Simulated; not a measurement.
Sensitivity of the gradients in Ca3P2O8 to the input

Cell: an entry of the Crystallography Open Database (COD).

```cif
data_Ca3P2O8
_symmetry_space_group_name_H-M 'R-3m:H'
_symmetry_Int_Tables_number 166
_cell_length_a 5.2522
_cell_length_b 5.2522
_cell_length_c 18.6900
_cell_angle_alpha 90.000
_cell_angle_beta 90.000
_cell_angle_gamma 120.000
loop_
_atom_site_label
_atom_site_type_symbol
_atom_site_symmetry_multiplicity
_atom_site_Wyckoff_symbol
_atom_site_fract_x
_atom_site_fract_y
_atom_site_fract_z
Ca1 Ca 3 a 0.0000 0.0000 0.0000
Ca2 Ca 6 c 0.0000 0.0000 0.2036
P P 6 c 0.0000 0.0000 0.4051
O6 O 6 c 0.0000 0.0000 0.3237
O8 O 18 h 0.8404 0.6808 0.4328
```

One atom of each set is listed; the run and its k-mesh use a cell of 13 atoms with edges of 6.93, 6.93, 6.93 Å.

Reference run. Level of theory: DFT, PBE, plane waves and PAW, scalar-relativistic, 420 eV cutoff, Γ-centred 5×5×5 k-points, Fermi–Dirac smearing 0.02 eV.

(1) The input is changed as follows: `kpoints.mp_grid.grid`: [5, 5, 5] → [2, 2, 2]; `hamiltonian.pseudopotentials`: {kind: paw} → {kind: paw, source: dft}. What happens to V_zz (10²¹ V/m²) and η?

## Answers

(1) 

| site | V_zz reference | η reference | V_zz changed | η changed |
| --- | --- | --- | --- | --- |
| Ca1 | -4.61 | 0.00 | -4.58 | 0.00 |
| Ca2 | -3.74 | 0.00 | -3.69 | 0.00 |
| P | -0.85 | 0.00 | -0.89 | 0.00 |
| O6 | 7.95 | 0.00 | 7.88 | 0.00 |
| O8 | 7.52 | 0.32 | 7.42 | 0.30 |

The largest change of V_zz is on O8, from 7.52 to 7.42. In per cent, |V_zz| changes by -1 on Ca, +4 on P, -1 on O (all sites that start above 0.5). The cutoff that the program takes moves with it, from 420 to 930 eV. The changed run reads another set of PAW files. SCF iterations: 7 and 10. In the changed run the k-mesh is coarser than the standard one, yet the gradients stay close to the reference.

On the reference run: The calculated pressure of 6 GPa (PBE) comes partly from the unrelaxed atoms: it is 3.1 GPa once they are relaxed in the same cell. The largest force is 0.8 eV/Å, so the atoms aren't at the calculated equilibrium and relaxing them would move these values.

Timing: 3 timed runs behind this (inputs of 13 atoms) took 10 to 31 s of wall time each, on one thread of Arm Neoverse V2. Launch command: `dft run input.yaml --threads 1 --pin off --max-ram 2560MiB --backend cpu --events-out ev --progress --plain --runs-dir out`. The hosts were shared with other jobs. The program was a development build.
